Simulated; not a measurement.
# YbZn₂P₂: relaxed-ion elastic tensor

Computed with DFT PBE, scalar-relativistic, plane waves, PAW. Plane waves to 420 eV; Γ-centred k mesh 12×12×6; Gaussian smearing of 0.10 eV. No spin polarisation.

The cell, relaxed at this level:
```yaml
crystal:
  lattice:
    - [4.04450, 0.00000, 0.00000]
    - [-2.02225, 3.50264, 0.00000]
    - [0.00000, 0.00000, 6.63712]
  atoms:
    - { symbol: Yb, position: [0.00000, 0.00000, 0.00000] }
    - { symbol: Zn, position: [0.66667, 0.33333, 0.36266] }
    - { symbol: Zn, position: [0.33333, 0.66667, 0.63734] }
    - { symbol: P, position: [0.66667, 0.33333, 0.74360] }
    - { symbol: P, position: [0.33333, 0.66667, 0.25640] }
```

The cell was found by a structure search, and a cell as deposited in COD relaxes into it. In a metal, frequencies and elastic constants depend on the k mesh and the smearing, soft modes and shear constants most. 

(1) Give the relaxed-ion elastic constants (GPa, Voigt order xx yy zz yz xz xy, on the Cartesian axes of the cell above).

(2) Is the crystal stable against homogeneous strain?

(3) And the moduli of a polycrystal (Hill averages)?

## Answers

(1)
C11 = 137.4, C12 = 46.0, C13 = 38.7, C14 = -6.3, C22 = 137.4, C23 = 38.7, C24 = 6.3, C33 = 116.8, C44 = 41.8, C55 = 41.8, C56 = -6.3, C66 = 45.7 GPa; the others vanish.

(2) Yes: the least eigenvalue of the tensor is 37.2 GPa.

(3) B = 71 GPa, G = 43 GPa, E = 108 GPa, ν = 0.25.

Time and hardware: the PBE elastic-constant run behind this (5 atoms in its input) took 21 min (wall time) on one thread of Arm Neoverse V1, with a peak memory of 0.9 GiB. Launch command: `dft run input.yaml --threads 1 --pin off --max-ram 2560MiB --backend cpu --events-out ev --progress --plain --runs-dir out`. The host was shared with other jobs. The program was a development build.
